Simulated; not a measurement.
**Na: one input, then a changed one**

The structure is an experimental refinement, used without relaxation. The listed cell was then made from it by scaling, straining or moving an atom.

First run: DFT, PBE, all-electron LAPW, scalar-relativistic.

Command: `dft run input.yaml --threads 1 --pin off --max-ram 2048MiB --backend cpu --events-out ev --progress --plain --runs-dir out` The run took 3.8 s on 1 thread of Arm Neoverse V1, on a shared host, peak memory 0.22 GiB.

```yaml
crystal:
  lattice:
    - [-2.096325, 2.1175, 2.1175]
    - [2.1175, -2.096325, 2.1175]
    - [2.1175, 2.1175, -2.096325]
  atoms:
    - { symbol: Na, position: [0.0, 0.0, 0.0] }
kpoints:
  mp_grid: { grid: [11, 11, 11] }
scf:
  occupations: { method: fermi_dirac, width: 0.03 }
hamiltonian:
  xc: pbe
  pseudopotentials: { kind: all_electron, lapw: { basis_error: 0.0005 } }
output:
  forces: true
  stress: true
  eigenvalues: true
```

Result: converged; pressure -0.20 GPa; 6 SCF iterations.

The input is then changed:

```diff
@@ -9,11 +9,13 @@
   mp_grid: { grid: [11, 11, 11] }
 scf:
-  occupations: { method: fermi_dirac, width: 0.03 }
+  occupations: { method: gaussian, width: 0.2 }
 hamiltonian:
   xc: pbe
   pseudopotentials: { kind: all_electron, lapw: { basis_error: 0.0005 } }
+  dispersion: d3bj
 output:
   forces: true
   stress: true
   eigenvalues: true
+accuracy: high
```

(1) Predict the outcome of the changed run.

## Answers

(1) It converged; pressure -0.80 GPa; 6 SCF iterations.
